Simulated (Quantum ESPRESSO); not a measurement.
The system is SnP.

```
Sn P
1.0
    -1.92034    1.92034    3.03504
     1.92034   -1.92034    3.03504
     1.92034    1.92034   -3.03504
Sn P
1 1
Direct
  0.00061 0.00061 0.00000
  0.57139 0.57139 0.00000
```

The cell comes from a database or a generator and needn't be the stable form of this composition.

| Property | Result |
| --- | --- |
| Program | Quantum ESPRESSO 7.5 |
| Task | single point |
| Functional | PBE |
| Potentials or basis | SSSP 1.3 efficiency PBE |
| Cutoff | 816 eV |
| Density cutoff | 6531 eV |
| k mesh | 10 × 10 × 10 |
| Occupations | fermi-dirac, width 0.05 eV |
| Spin | no spin polarisation |

On this cell: pressure 1.6 GPa; largest force 0.130 eV/Å; band gap on the k mesh none (metal or under the smearing width).

The same run follows on a disturbed copy (atoms moved at random, drawn with an rms of 0.05 Å):

```
Sn P
1.0
    -1.92034    1.92034    3.03504
     1.92034   -1.92034    3.03504
     1.92034    1.92034   -3.03504
Sn P
1 1
Cartesian
  0.0487 -0.0437 -0.0005
  -0.0395 0.0015 3.5033
```

Task: What does the disturbed cell give?

Result: The energy (extrapolated to zero smearing) moves by +13.6 meV/atom; pressure 2.2 GPa; largest force 0.513 eV/Å; band gap on the k mesh none (metal or under the smearing width).

Forces in eV/Å, atoms in the order of the input:
```
Sn  -0.315  0.169  0.368
P    0.315 -0.169 -0.368
```

Stress tensor (GPa, compression positive):
```
 1.80 -0.54 -0.23
-0.54  1.81  0.11
-0.23  0.11  3.12
```

Run times: of two timed runs behind this (PBE single point; inputs of 2 atoms), the shorter needed 2.3 min of wall time and the longer 7.9 min, on one thread of AMD EPYC 7R43 (Zen 3). Launch command: `OMP_NUM_THREADS=1 pw.x -in pw.in > pw.out`. The hosts were shared with other jobs.
